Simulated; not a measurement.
How far is PAW off for GaNi?

```
Ga Ni
1.0
     2.88600    0.00000    0.00000
     0.00000    2.88600    0.00000
     0.00000    0.00000    2.88600
Ga Ni
1 1
Direct
  0.00000 0.00000 0.00000
  0.50000 0.50000 0.50000
```

Atom numbers follow the list: Ga1, Ni2.

The cell comes from COD entry 1523760, which wasn't checked; take it as a given geometry.

All numbers are computed: DFT, PBE, PAW with the program's default frozen-core files, scalar-relativistic; DFT, PBE, all-electron PAW with datasets made for the crystal, scalar-relativistic; DFT, PBE, all-electron LAPW, scalar-relativistic.

For PAW: a Γ-centred 14×14×14 k mesh, Fermi–Dirac smearing of 0.08 eV, cutoff 420 eV, spin-polarised from start moments Ni2 1.5 μB (the moments died away, and the run ended non-magnetic). The crystal-made all-electron datasets (AE datasets) take a cutoff of 320 eV at this cell. LAPW targets a basis error of 0.25 meV/atom. The runs share mesh, smearing and spin set-up. Plane-wave (PAW) pressures include the program's estimate of the Pulay term.

Stress and pressure are positive in compression.

Levels count from the Fermi level.

| quantity | PAW | AE datasets | LAPW |
| --- | --- | --- | --- |
| pressure (GPa) | 5.55 | 5.60 | 5.60 |
| highest filled level at X (eV) | -0.641 | -0.641 | -0.641 |
| lowest empty level at X (eV) | 10.183 | 10.194 | 10.194 |
| highest filled level at Γ (eV) | -1.422 | -1.422 | -1.422 |
| lowest empty level at Γ (eV) | 4.906 | 4.903 | 4.903 |

PAW's pressure differs from the LAPW value by -0.05 GPa.

Run times: 3 timed runs behind this (inputs of 2 atoms) needed 22 to 59 s of wall time each, on one thread (processor not recorded). Launch command: `dft run input.yaml --threads 1 --pin off --max-ram 3072MiB --backend cpu --events-out ev --progress --plain --runs-dir out`. The program was a development build.
